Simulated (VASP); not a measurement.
Crystal: Cu3Pd.

```
CELL_PARAMETERS angstrom
3.69000 0.00000 0.00000
0.00000 3.69000 0.00000
0.00000 0.00000 3.69000
ATOMIC_POSITIONS crystal
Cu 0.00000 0.50000 0.50000
Cu 0.50000 0.00000 0.50000
Cu 0.50000 0.50000 0.00000
Pd 0.00000 0.00000 0.00000
```

* Program: VASP 6.6.1
* Task: relaxation of cell and atoms
* Functional: PBEsol
* Potentials or basis: VASP PAW PBE potentials, release 64 (Cu, Pd)
* Cutoff: 600 eV
* k mesh: 12 × 12 × 12
* Occupations: gaussian, width 0.1 eV
* Spin: no spin polarisation

At the start: pressure -4.4 GPa; volume 12.56 Å³/atom.

Problem. How do energy, volume and symmetry change on relaxing?

Solution. Over 12 steps the energy falls by 4.7 meV/atom and the volume is 12.22 Å³/atom (-2.7 %); space group Pm-3m (No. 221, to 0.05 Å).

The path:
```tsv
step	energy change (eV)	largest force (eV/Å)	pressure (GPa)	volume (Å³)
1	0.0000	0.0000	-4.44	50.24
2	-0.0031	0.0000	4.03	47.75
3	-0.0188	0.0000	-0.12	48.94
4	-0.0188	0.0000	-0.19	48.91
5	-0.0150	0.0000	2.24	48.33
6	-0.0188	0.0000	-0.09	48.86
7	-0.0187	0.0000	0.11	48.82
8	-0.0188	0.0000	0.10	48.88
9	-0.0186	0.0000	-0.27	49.04
10	-0.0188	0.0000	-0.17	48.92
11	-0.0188	0.0000	-0.10	48.90
12	-0.0188	0.0000	-0.06	48.89
```

Final structure:
```
Cu Pd
1.0
     3.65649    0.00000    0.00000
     0.00000    3.65649    0.00000
     0.00000    0.00000    3.65649
Cu Pd
3 1
Cartesian
  0.0000 1.8282 1.8282
  1.8282 0.0000 1.8282
  1.8282 1.8282 0.0000
  0.0000 0.0000 0.0000
```

Caveat: the PAW data sets were made with another functional, which shifts forces and pressure a little.

Time and hardware: the PBEsol cell relaxation behind this (4 atoms in its input) took 7.7 min on one MPI rank of Intel Xeon 6975P-C (Granite Rapids). The command was `mpirun -np 1 vasp_std > vasp.out`. The host was shared, so the time is rough.
